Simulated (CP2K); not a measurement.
# CSO (R3m) in CP2K: further runs

The runs below take CSO through atomic charges, with PBEsol.

All numbers are computed with CP2K 2026.2; they aren't measurements. Logs are shortened: lines on timing, memory, paths and dates and some standing lists are left out, and cuts for length are marked.

## Step 1: The cell of the first run

It takes space group R3m (No. 160, trigonal). Conventional cell: a = 6.588 Å, b = 6.588 Å, c = 6.071 Å, α = 90.00°, β = 90.00°, γ = 120.00°. Around S (site symmetry 3m) lie 1 C at 1.56 Å. O (site symmetry 3m) has 1 C at 1.18 Å as nearest neighbours. Around C (site symmetry 3m) lie 1 O at 1.18 Å.

The cell comes from a database or a generator and needn't be the stable form of this composition.

## Step 2: Atomic charges, PBEsol (strain_c = 0)

Input file cso_charges.inp:

```
&GLOBAL
  PROJECT cso_charges
  RUN_TYPE ENERGY_FORCE
  PRINT_LEVEL LOW
&END GLOBAL
&FORCE_EVAL
  METHOD QS
  STRESS_TENSOR ANALYTICAL
  &DFT
    BASIS_SET_FILE_NAME BASIS_MOLOPT_UZH
    POTENTIAL_FILE_NAME POTENTIAL_UZH
    &MGRID
      CUTOFF 600
      REL_CUTOFF 60
      NGRIDS 5
    &END MGRID
    &QS
      METHOD GPW
      EPS_DEFAULT 1.0E-10
    &END QS
    &KPOINTS
      SCHEME MONKHORST-PACK 7 7 7
      GAMMA_CENTERED T
      SYMMETRY T
      SYMMETRY_BACKEND SPGLIB
    &END KPOINTS
    &SCF
      SCF_GUESS ATOMIC
      EPS_SCF 1.0E-6
      MAX_SCF 100
      ADDED_MOS 12
      CHOLESKY OFF
      EPS_EIGVAL 1.0E-7
      &DIAGONALIZATION ON
        ALGORITHM STANDARD
      &END DIAGONALIZATION
      &MIXING ON
        METHOD BROYDEN_MIXING
        ALPHA 0.4
        BETA 1.5
        NBUFFER 8
      &END MIXING
      &SMEAR ON
        METHOD FERMI_DIRAC
        ELECTRONIC_TEMPERATURE [K] 580.226
      &END SMEAR
    &END SCF
    &XC
      &XC_FUNCTIONAL
        &GGA_X_PBE_SOL
        &END GGA_X_PBE_SOL
        &GGA_C_PBE_SOL
        &END GGA_C_PBE_SOL
      &END XC_FUNCTIONAL
    &END XC
    &PRINT
      &KPOINTS ON
      &END KPOINTS
      &MULLIKEN ON
      &END MULLIKEN
      &MO ON
        ENERGIES T
        OCCUPATION_NUMBERS T
        &EACH
          QS_SCF 0
        &END EACH
        ADD_LAST NUMERIC
      &END MO
      &LOWDIN ON
      &END LOWDIN
      &HIRSHFELD ON
        SHAPE_FUNCTION GAUSSIAN
      &END HIRSHFELD
      &VORONOI ON
        VORONOI_RADII UNITY
      &END VORONOI
    &END PRINT
  &END DFT
  &SUBSYS
    &CELL
      A 4.3083387848 0.0000000000 0.0000000000
      B -0.7285741614 4.2462881173 0.0000000000
      C -0.7285741614 -0.8642288334 4.1574116106
      PERIODIC XYZ
    &END CELL
    &COORD
      SCALED
      S   0.5410040000 0.5410040000 0.5410040000
      O   0.9914930000 0.9914930000 0.9914930000
      C   0.7977030000 0.7977030000 0.7977030000
    &END COORD
    &KIND S
      BASIS_SET TZVP-MOLOPT-PBE-GTH-q6
      POTENTIAL GTH-PBE-q6
    &END KIND
    &KIND O
      BASIS_SET TZVP-MOLOPT-PBE-GTH-q6
      POTENTIAL GTH-PBE-q6
    &END KIND
    &KIND C
      BASIS_SET TZVP-MOLOPT-PBE-GTH-q4
      POTENTIAL GTH-PBE-q4
    &END KIND
    &PRINT
      &ATOMIC_COORDINATES ON
      &END ATOMIC_COORDINATES
      &CELL ON
      &END CELL
    &END PRINT
  &END SUBSYS
  &PRINT
    &FORCES ON
    &END FORCES
    &STRESS_TENSOR ON
    &END STRESS_TENSOR
  &END PRINT
&END FORCE_EVAL
```

Potentials or basis: POTENTIAL_UZH S GTH-PBE-q6, O GTH-PBE-q6, C GTH-PBE-q4; TZVP-MOLOPT-PBE-GTH basis.

Run with:

```sh
$ OMP_NUM_THREADS=1 cp2k.psmp -i cso_charges.inp -o cso_charges.out
```

cso_charges.out:

```text

 CP2K| version string:                                       CP2K version 2026.2
 CP2K| Input file name                                           cso_charges.inp

 GLOBAL| Force Environment number                                              1
 GLOBAL| Basis set file name                                    BASIS_MOLOPT_UZH
 GLOBAL| Potential file name                                       POTENTIAL_UZH
 GLOBAL| MM Potential file name                                     MM_POTENTIAL
 GLOBAL| Coordinate file name                                      __STD_INPUT__
 GLOBAL| Method name                                                        CP2K
 GLOBAL| Project name                                                cso_charges
 GLOBAL| Run type                                                   ENERGY_FORCE
 GLOBAL| FFT library                                                       FFTW3
[... 6 lines left out ...]
 GLOBAL| Total number of message passing processes                             1
 GLOBAL| Number of threads for this process                                    1
 GLOBAL| CPU model name           Intel(R) Xeon(R) Platinum 8259CL CPU @ 2.50GHz

 CELL| Volume [angstrom^3]:                                            76.057550
 CELL| Vector a [angstrom]:       4.308     0.000     0.000   |a| =     4.308339
 CELL| Vector b [angstrom]:      -0.729     4.246     0.000   |b| =     4.308339
 CELL| Vector c [angstrom]:      -0.729    -0.864     4.157   |c| =     4.308339
 CELL| Angle (b,c), alpha [degree]:                                    99.735955
 CELL| Angle (a,c), beta  [degree]:                                    99.735955
 CELL| Angle (a,b), gamma [degree]:                                    99.735955
 CELL| Numerically orthorhombic:                                              NO
 CELL| Periodicity                                                           XYZ

 CELL_REF| Volume [angstrom^3]:                                        76.057550
 CELL_REF| Vector a [angstrom     4.308     0.000     0.000   |a| =     4.308339
 CELL_REF| Vector b [angstrom    -0.729     4.246     0.000   |b| =     4.308339
 CELL_REF| Vector c [angstrom    -0.729    -0.864     4.157   |c| =     4.308339
 CELL_REF| Angle (b,c), alpha [degree]:                                99.735955
 CELL_REF| Angle (a,c), beta  [degree]:                                99.735955
 CELL_REF| Angle (a,b), gamma [degree]:                                99.735955
 CELL_REF| Numerically orthorhombic:                                          NO
 CELL_REF| Periodicity                                                       XYZ
[... 9 lines left out ...]
 TOTAL NUMBERS AND MAXIMUM NUMBERS

  Total number of            - Atomic kinds:                                   3
                             - Atoms:                                          3
                             - Shell sets:                                     3
                             - Shells:                                        21
                             - Primitive Cartesian functions:                 14
                             - Cartesian basis functions:                     54
                             - Spherical basis functions:                     51

  Maximum angular momentum of- Orbital basis functions:                        2
                             - Local part of the GTH pseudopotential:          2
                             - Non-local part of the GTH pseudopotential:      2

 MODULE QUICKSTEP: ATOMIC COORDINATES IN ANGSTROM

   Atom Kind Element         X             Y             Z       Z(eff)     Mass
      1    1 S    16      1.542505      1.829708      2.249176   6.0000  32.0650
      2    2 O     8      2.826935      3.353288      4.122045   6.0000  15.9994
      3    3 C     6      2.274403      2.697879      3.316380   4.0000  12.0107

 SCF PARAMETERS         Density guess:                                    ATOMIC
[... 9 lines left out ...]
                        --------------------------------------------------------
                        level_shift [a.u.]:                             0.000000
                        added MOs                                        12    0
                        --------------------------------------------------------
                        Mixing method:                            BROYDEN_MIXING
                                                charge density mixing in g-space
                        --------------------------------------------------------
                        Smear method:                                FERMI_DIRAC
                        Electronic temperature [K]:                        580.2
                        Electronic temperature [a.u.]:                  1.84E-03
                        Accuracy threshold:                             1.00E-10
                        --------------------------------------------------------
                        No outer SCF

 *******************************************************************************
[... 54 lines left out ...]

 Extrapolation method: initial_guess

 Number of electrons:                                                         16
 Number of occupied orbitals:                                                  8
 Number of molecular orbitals:                                                20

 Number of orbital functions:                                                 51
 Number of independent orbital functions:                                     51

 SCF WAVEFUNCTION OPTIMIZATION

  Step     Update method      Time    Convergence         Total energy    Change
  ------------------------------------------------------------------------------
     1 NoMix/Diag. 0.40E+00    1.1     0.62450289       -31.6870210722 -3.17E+01
     2 Broy./Diag. 0.40E+00    1.3     0.08589743       -30.3583335395  1.33E+00
     3 Broy./Diag. 0.40E+00    1.3     0.03892316       -31.2854184832 -9.27E-01
     4 Broy./Diag. 0.40E+00    1.3     0.02116551       -31.6417129084 -3.56E-01
     5 Broy./Diag. 0.40E+00    1.2     0.00560494       -31.7498359983 -1.08E-01
     6 Broy./Diag. 0.40E+00    1.2     0.00534954       -31.7998643591 -5.00E-02
     7 Broy./Diag. 0.40E+00    1.2     0.00426631       -31.8112565973 -1.14E-02
     8 Broy./Diag. 0.40E+00    1.3     0.00072376       -31.8182192741 -6.96E-03
     9 Broy./Diag. 0.40E+00    1.3     0.00046067       -31.8161416644  2.08E-03
    10 Broy./Diag. 0.40E+00    1.3     0.00012067       -31.8177085602 -1.57E-03
    11 Broy./Diag. 0.40E+00    1.3     0.00018182       -31.8178502322 -1.42E-04
    12 Broy./Diag. 0.40E+00    1.3     0.00003906       -31.8179892795 -1.39E-04
    13 Broy./Diag. 0.40E+00    1.3     0.00000868       -31.8180469144 -5.76E-05
    14 Broy./Diag. 0.40E+00    1.3     0.00000604       -31.8180662334 -1.93E-05
    15 Broy./Diag. 0.40E+00    1.3     0.00000107       -31.8180638259  2.41E-06
    16 Broy./Diag. 0.40E+00    1.3     0.00000138       -31.8180608012  3.02E-06
    17 Broy./Diag. 0.40E+00    1.3     0.00000053       -31.8180598656  9.36E-07

  *** SCF run converged in    17 steps ***

  Electronic density on regular grids:        -15.9999999989        0.0000000011
  Core density on regular grids:               15.9999999989       -0.0000000011
  Total charge density on r-space grids:        0.0000000000
  Total charge density g-space grids:           0.0000000000

  Overlap energy of the core charge distribution:               0.00000149091783
  Self energy of the core charge distribution:                -79.04631955337761
  Core Hamiltonian energy:                                     21.10449393309490
  Hartree energy:                                              33.38329767826558
  Exchange-correlation energy:                                 -7.25953341449285
  Electronic entropic energy:                                  -0.00000000000000
  Fermi energy:                                                -0.01588201706787

  Total energy:                                               -31.81805986559216
  Total energy (extrapolated to T->0):                        -31.81805986559216

 MO| EIGENVALUES AND OCCUPATION NUMBERS FOR K POINT 1
 MO|
 MO|  Index      Eigenvalue [a.u.]        Eigenvalue [eV]             Occupation
 MO|      1              -0.865889             -23.562051               2.000000
 MO|      2              -0.577702             -15.720059               2.000000
 MO|      3              -0.315951              -8.597451               2.000000
 MO|      4              -0.250815              -6.825023               2.000000
 MO|      5              -0.250815              -6.825023               2.000000
 MO|      6              -0.247856              -6.744492               2.000000
[... 363 lines left out ...]
 MO|     19               0.604864              16.459186               0.000000
 MO|     20               0.623979              16.979323               0.000000
 MO| Sum:                                                              16.000000
 MO| E(Fermi):           -0.015882 a.u.         -0.432172 eV
 MO| Band gap:            0.187941 a.u.          5.114121 eV

 [... the levels of further k-points ...]

 !-----------------------------------------------------------------------------!
                     Mulliken Population Analysis

 #  Atom  Element  Kind  Atomic population                           Net charge
       1     S        1          6.135661                             -0.135661
       2     O        2          6.300502                             -0.300502
       3     C        3          3.563836                              0.436164
 # Total charge                             16.000000                 -0.000000

 !-----------------------------------------------------------------------------!

 !-----------------------------------------------------------------------------!
                           Hirshfeld Charges

  #Atom  Element  Kind  Ref Charge     Population                    Net charge
      1       S      1       6.000          6.216                        -0.216
      2       O      2       6.000          6.264                        -0.264
      3       C      3       4.000          3.520                         0.480

  Total Charge                                                           -0.000
 !-----------------------------------------------------------------------------!

 VORONOI| Collecting electron density from MPI ranks and sending to library...
 VORONOI| Voronoi integration finished.

 LOWDIN POPULATION ANALYSIS

 #  Atom  Element  Kind  Atomic population                           Net charge
       1     S        1          5.781800                              0.218200
       2     O        2          5.835935                              0.164065
       3     C        3          4.382265                             -0.382265
 # Total charge                             16.000000                 -0.000000

 ENERGY| Total FORCE_EVAL ( QS ) energy [hartree]            -31.818060077892561

 FORCES| Atomic forces [hartree/bohr]
 FORCES|   Atom     x               y               z               |f|
 FORCES|      1 -5.45331466E-03 -6.46867816E-03 -7.95165178E-03   1.16108227E-02
 FORCES|      2  1.17192278E-03  1.39012541E-03  1.70881793E-03   2.49517742E-03
 FORCES|      3  4.00917194E-03  4.75564764E-03  5.84590128E-03   8.53605330E-03
 FORCES| Sum    -2.72219941E-04 -3.22905113E-04 -3.96932565E-04
 FORCES| Total atomic force                                       5.79591986E-04

 STRESS| Analytical stress tensor [bar]
 STRESS|                        x                   y                   z
 STRESS|      x        3.71523027587E+03   5.71619874236E+03   7.02666305674E+03
 STRESS|      y        5.71619874236E+03   5.67679038791E+03   8.33497142257E+03
 STRESS|      z        7.02666305674E+03   8.33497142257E+03   9.14208240905E+03
 STRESS| 1/3 Trace                                             6.17803435761E+03
 STRESS| Determinant                                           2.52672433058E+10

 STRESS| Eigenvectors and eigenvalues of the analytical stress tensor [bar]
 STRESS|                        1                   2                   3
 STRESS| Eigenvalues  -1.10371876369E+03  -1.10371876315E+03   2.07415405997E+04
 STRESS|      x           0.424850169256     -0.773891210736      0.469675129881
 STRESS|      y          -0.822637004096     -0.113491109133      0.557124876163
 STRESS|      z           0.377850093523      0.623066739678      0.684848264020
```

It took 25 s on 1 thread of Intel Xeon Platinum 8259CL at 2.50GHz (Skylake/Cascade Lake), shared host; peak memory 0.38 GiB.

Results:

```
Free energy            : -865.8134 eV
Pressure               : 0.6 GPa
Largest force          : 0.597 eV/Å
Band gap on the k mesh : 4.94 eV, indirect (least direct gap 5.05 eV)
Mulliken charges       : S -0.14; O -0.30; C +0.44 e
Hirshfeld charges      : S -0.22; O -0.26; C +0.48 e
Voronoi charges        : S +0.40; O -0.35; C -0.05 e
```

Forces in eV/Å, atoms in the order of the input:
```
S   -0.280 -0.333 -0.409
O    0.060  0.071  0.088
C    0.206  0.245  0.301
```

Caveat: Hirshfeld charges from Gaussian shapes aren't those from atomic densities; Mulliken charges move with the basis; the potentials were made for another functional, which shifts forces and pressure; an odd mesh through Γ misses points on the zone boundary, where band edges often lie; the basis of atomic orbitals isn't converged, which shifts pressures, moduli and gaps.

## Step 3: Atomic charges, PBEsol (strain_c = -0.02)

Edit cso_charges.inp of step 2 so:

```diff
@@ -82,3 +82,3 @@
       B -0.7285741614 4.2462881173 0.0000000000
-      C -0.7285741614 -0.8642288334 4.1574116106
+      C -0.7285741614 -0.8642288334 4.0742633784
       PERIODIC XYZ
```

Potentials or basis: POTENTIAL_UZH S GTH-PBE-q6, O GTH-PBE-q6, C GTH-PBE-q4; TZVP-MOLOPT-PBE-GTH basis.

Run with:

```sh
$ OMP_NUM_THREADS=1 cp2k.psmp -i cso_charges.inp -o cso_charges.out
```

It took 26 s on 1 thread of Intel Xeon Platinum 8259CL at 2.50GHz (Skylake/Cascade Lake), shared host; peak memory 0.39 GiB.

It converged, with:

```yaml
Free_energy: -865.7927 eV
Pressure: 2.5 GPa
Largest_force: 1.403 eV/Å
Band_gap_on_the_k_mesh: 5.01 eV, indirect (least direct gap 5.13 eV)
Mulliken_charges: S -0.14; O -0.30; C +0.44 e
Hirshfeld_charges: S -0.22; O -0.26; C +0.48 e
Voronoi_charges: S +0.41; O -0.33; C -0.07 e
```

Forces in eV/Å, atoms in the order of the input:
```
S   -0.665 -0.789 -0.951
O    0.599  0.710  0.858
C    0.052  0.062  0.074
```

Stress tensor (GPa, compression positive):
```
1.65 2.07 2.50
2.07 2.36 2.96
2.50 2.96 3.49
```

Levels at points of the mesh, in eV from the valence-band top:
```
           k point  band 4  band 5  band 6  band 7  band 8  band 9  band 10  band 11  band 12  band 13
(0.00, 0.00, 0.00)   -4.26   -4.25   -4.10   -0.16   -0.12    5.01     5.03     6.19     9.05    13.87
```

Caveat: Hirshfeld charges from Gaussian shapes aren't those from atomic densities; Mulliken charges move with the basis; the potentials were made for another functional, which shifts forces and pressure; an odd mesh through Γ misses points on the zone boundary, where band edges often lie; the basis of atomic orbitals isn't converged, which shifts pressures, moduli and gaps.

## Step 4: Atomic charges, PBEsol (strain_c = 0.02)

Edit cso_charges.inp of step 3 so:

```diff
@@ -82,3 +82,3 @@
       B -0.7285741614 4.2462881173 0.0000000000
-      C -0.7285741614 -0.8642288334 4.0742633784
+      C -0.7285741614 -0.8642288333 4.2405598428
       PERIODIC XYZ
```

Run with:

```sh
$ OMP_NUM_THREADS=1 cp2k.psmp -i cso_charges.inp -o cso_charges.out
```

Run time: 39 s. Hardware: 1 thread of Intel Xeon Platinum 8259CL at 2.50GHz (Skylake/Cascade Lake), shared host; peak memory 0.41 GiB.

The run converged. Its results:

- Free energy: -865.8105 eV
- Pressure: -1.1 GPa
- Largest force: 0.942 eV/Å
- Band gap on the k mesh: 4.84 eV, indirect (least direct gap 4.95 eV)
- Mulliken charges: S -0.13; O -0.30; C +0.43 e
- Hirshfeld charges: S -0.21; O -0.27; C +0.48 e
- Voronoi charges: S +0.39; O -0.32; C -0.07 e

Forces on the atoms (eV/Å):
```
S    0.073  0.086  0.109
O   -0.437 -0.519 -0.653
C    0.350  0.415  0.520
```

Stress tensor (GPa, compression positive):
```
-0.76 -0.75 -0.95
-0.75 -1.01 -1.12
-0.95 -1.12 -1.54
```

Levels at points of the mesh, in eV from the valence-band top:
```
           k point  band 5  band 6  band 7  band 8  band 9  band 10  band 11  band 12
(0.00, 0.00, 0.00)   -4.07   -4.06   -0.15   -0.12    4.84     4.85     6.04     8.83
```

Caveat: Hirshfeld charges from Gaussian shapes aren't those from atomic densities; Mulliken charges move with the basis; the potentials were made for another functional, which shifts forces and pressure; an odd mesh through Γ misses points on the zone boundary, where band edges often lie; the basis of atomic orbitals isn't converged, which shifts pressures, moduli and gaps.

## Step 5: Atomic charges, PBEsol (strain_c = -0.04)

Edit cso_charges.inp of step 4 so:

```diff
@@ -82,3 +82,3 @@
       B -0.7285741614 4.2462881173 0.0000000000
-      C -0.7285741614 -0.8642288333 4.2405598428
+      C -0.7285741614 -0.8642288334 3.9911151461
       PERIODIC XYZ
```

Run with:

```sh
$ OMP_NUM_THREADS=1 cp2k.psmp -i cso_charges.inp -o cso_charges.out
```

Run time: 34 s. Hardware: 1 thread of Intel Xeon Platinum 8259CL at 2.50GHz (Skylake/Cascade Lake), shared host; peak memory 0.39 GiB.

It converged, with:

* Free energy: -865.7468 eV
* Pressure: 4.5 GPa
* Largest force: 2.474 eV/Å
* Band gap on the k mesh: 5.07 eV, indirect (least direct gap 5.18 eV)
* Mulliken charges: S -0.14; O -0.30; C +0.44 e
* Hirshfeld charges: S -0.22; O -0.26; C +0.48 e
* Voronoi charges: S +0.42; O -0.32; C -0.09 e

Forces in eV/Å, atoms in the order of the input:
```
S   -1.082 -1.284 -1.517
O    1.182  1.402  1.659
C   -0.114 -0.135 -0.161
```

Stress tensor (GPa, compression positive):
```
3.08 3.76 4.44
3.76 4.37 5.27
4.44 5.27 6.18
```

Levels at points of the mesh, in eV from the valence-band top:
| k point | band 4 | band 5 | band 6 | band 7 | band 8 | band 9 | band 10 | band 11 | band 12 | band 13 |
| --- | --- | --- | --- | --- | --- | --- | --- | --- | --- | --- |
| (0.00, 0.00, 0.00) | -4.37 | -4.35 | -4.10 | -0.19 | -0.11 | 5.08 | 5.12 | 6.25 | 9.16 | 13.87 |

Caveat: Hirshfeld charges from Gaussian shapes aren't those from atomic densities; Mulliken charges move with the basis; the potentials were made for another functional, which shifts forces and pressure; an odd mesh through Γ misses points on the zone boundary, where band edges often lie; the basis of atomic orbitals isn't converged, which shifts pressures, moduli and gaps.

(Part 1 of 2 ends here.)
